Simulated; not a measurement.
# HfGeS: properties at the relaxed cell

The task here is to estimate one member of a computed series from the others.

Program: an electronic-structure code. Level of theory: DFT PBEsol, scalar-relativistic, plane waves, PAW. These are calculated values, not measurements.

1 further run of the same task is left out (set aside as unsound or not needed).

## Starting point

Symmetry: P4/nmm, No. 129, tetragonal system. Conventional cell: a = 3.585 Å, b = 3.585 Å, c = 7.899 Å, α = 90.00°, β = 90.00°, γ = 90.00°. Hf (site symmetry 4mm) has 5 S at 2.67 to 2.71 Å and 4 Ge at 2.82 Å in its first shell of neighbours. Ge (site symmetry -4m2) is surrounded by 4 Ge at 2.53 Å and 4 Hf at 2.82 Å. Around S (site symmetry 4mm) lie 5 Hf at 2.67 to 2.71 Å.

Structure file:

```
CELL_PARAMETERS angstrom
3.58481 0.00000 0.00000
0.00000 3.58481 0.00000
0.00000 0.00000 7.89885
ATOMIC_POSITIONS crystal
Hf 0.00000 0.50000 0.27544
Hf 0.50000 0.00000 0.72456
Ge 0.00000 0.00000 0.00000
Ge 0.50000 0.50000 0.00000
S 0.00000 0.50000 0.61884
S 0.50000 0.00000 0.38116
```

It is the result of an earlier relaxation at this level (volume 16.92 Å³/atom; gap on the mesh: none (metal)).

Set-up of the first run:

input.yaml reads:

```yaml
crystal:
  lattice:
    - [3.5848082523, 0.0, 0.0]
    - [0.0, 3.5848082523, 0.0]
    - [0.0, 0.0, 7.8988529075]
  atoms:
    - { symbol: Hf, position: [0.0, 0.5, 0.2754421341] }
    - { symbol: Hf, position: [0.5, 0.0, 0.7245578659] }
    - { symbol: Ge, position: [0.0, 0.0, 0.0] }
    - { symbol: Ge, position: [0.5, 0.5, 0.0] }
    - { symbol: S, position: [0.0, 0.5, 0.6188444677] }
    - { symbol: S, position: [0.5, 0.0, 0.3811555323] }
basis:
  ecutwfc: 420
kpoints:
  mp_grid: { grid: [10, 10, 6] }
  band_path:
    path:
      - [[0.0, 0.0, 0.0], [0.0, 0.5, 0.0], [0.5, 0.5, 0.0], [0.0, 0.0, 0.0], [0.0, 0.0, 0.5], [0.0, 0.5, 0.5], [0.5, 0.5, 0.5], [0.0, 0.0, 0.5]]
      - [[0.0, 0.5, 0.0], [0.0, 0.5, 0.5]]
      - [[0.5, 0.5, 0.0], [0.5, 0.5, 0.5]]
    npoints: 14
hamiltonian:
  xc: pbesol
scf:
  occupations: { method: gaussian, width: 0.1 }
  n_extra_bands: 15
output:
  forces: true
  stress: true
  eigenvalues: true
  populations: true
  dos: { projected: true, de: 0.02, nscf_kmesh: { grid: [15, 15, 9] } }
  bader: true
  write_density: true
  write_potential: true
  elf: true
  volumetric_format: npy
```

Command:

```bash
$ dft run input.yaml --threads 1 --pin off --max-ram 2560MiB --backend cpu --events-out ev --progress --plain --runs-dir out
```

Steps of the session up to this table: Electronic structure at the relaxed geometry; The cell scaled to 0.97 of its volume; Volume × 1.03; The cell scaled to 0.94 of its volume; The cell scaled to 1.06 of its volume.

One of the session's tables, all rows but one given; the rest of the session is left out.

It belongs to the step «Equation of state». 

| volume (Å³/atom) | energy above the lowest point (meV/atom) | pressure (GPa) |
| --- | --- | --- |
| 15.903 | 28.9 | 9.67 |
| 16.410 | 6.8 | 4.44 |
| 16.918 | 0.0 | 0.00 |
| 17.425 | ? | ? |
| 17.933 | 23.3 | -6.99 |

Q: Estimate the row for volume (Å³/atom) = 17.425 from the others.

Worked estimate for «energy above the lowest point (meV/atom)». A straight line through the neighbours (16.918, 0.0) and (17.933, 23.3) gives 0.0 + (23.3 − 0.0) × (17.425 − 16.918) / (17.933 − 16.918) = 11.6; a parabola fitted to 3 rows on both sides gives 5.5.

**Answer.** energy above the lowest point (meV/atom): 6.1; pressure (GPa): -3.77. In «energy above the lowest point (meV/atom)» the line misses by +5.5 and the parabola by -0.6.

Wall-clock times with 6 atoms in the input, where recorded: PBEsol fixed-volume relaxation (4 runs), 88 s to 1.9 min each on one thread of Arm Neoverse V2; PBEsol single point, 1.9 min on one thread of Arm Neoverse V2; PBEsol cell relaxation, 4.5 min on one thread of Arm Neoverse V1. Each time covers all that its run computed. The hosts were shared with other jobs. The program was a development build.
